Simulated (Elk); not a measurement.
Cl under changes of volume

One of the cells (29.048 Å³/atom); the others are scaled copies at fixed shape and fractional positions:

```
Cl
1.0
     3.14500   -2.25000    0.00000
     3.14500    2.25000    0.00000
     0.00000    0.00000    8.21000
Cl
4
Direct
  0.37000 0.63000 0.40000
  0.13000 0.87000 0.90000
  0.63000 0.37000 0.60000
  0.87000 0.13000 0.10000
```

| Quantity | Value |
| --- | --- |
| Program | Elk 11.2.3 (patched build) |
| Functional | PBEsol |
| Potentials or basis | APW+lo converged |
| rgkmax | 10 |
| k mesh | 7 × 7 × 4 |
| Occupations | fermi-dirac, width 0.05 eV |
| Spin | no spin polarisation |

```tsv
volume (Å³/atom)	energy over the lowest point (meV/atom)	gap on the mesh (eV)	largest force (eV/Å)
27.305	?	?	?
27.886	0.00	2.57	0.399
28.467	0.03	2.50	0.157
29.048	2.12	2.43	0.159
29.629	6.04	2.36	0.366
30.210	11.58	2.29	0.575
30.791	18.58	2.23	0.770
```

Problem. What does the run at 27.305 Å³/atom give?

Solution. Energy over the lowest point 2.27 meV/atom; gap on the mesh 2.65 eV; largest force 0.678 eV/Å.

Worked out: A Birch-Murnaghan fit of order 3 (a polynomial in V^(-2/3)) to the other rows has its minimum at 28.17 Å³/atom with B0 = V·E''(V) = 29 GPa and B' = 4.7 at fixed shape and positions, which overstates the stiffness. It gives 2.28 meV/atom at 27.305 Å³/atom, against the run's 2.27. A straight line through the other rows of the gap, of slope -3.46 eV per unit of ln V, extrapolates to 2.64 eV, against the run's 2.65.

Energies are extrapolated to zero smearing.

Caveats: an odd mesh through Γ misses points on the zone boundary, where band edges often lie; forces at this basis size can be off by some per cent; some core charge leaks from the spheres.

Run times: 7 timed runs behind this (PBEsol equation of state; inputs of 4 atoms) took 4.8 to 7.4 min of wall time each (median 6.1 min), on 8 threads of AMD EPYC 9R45 (Zen 5). Launch command: `OMP_NUM_THREADS=8 elk`. The hosts were shared with other jobs.
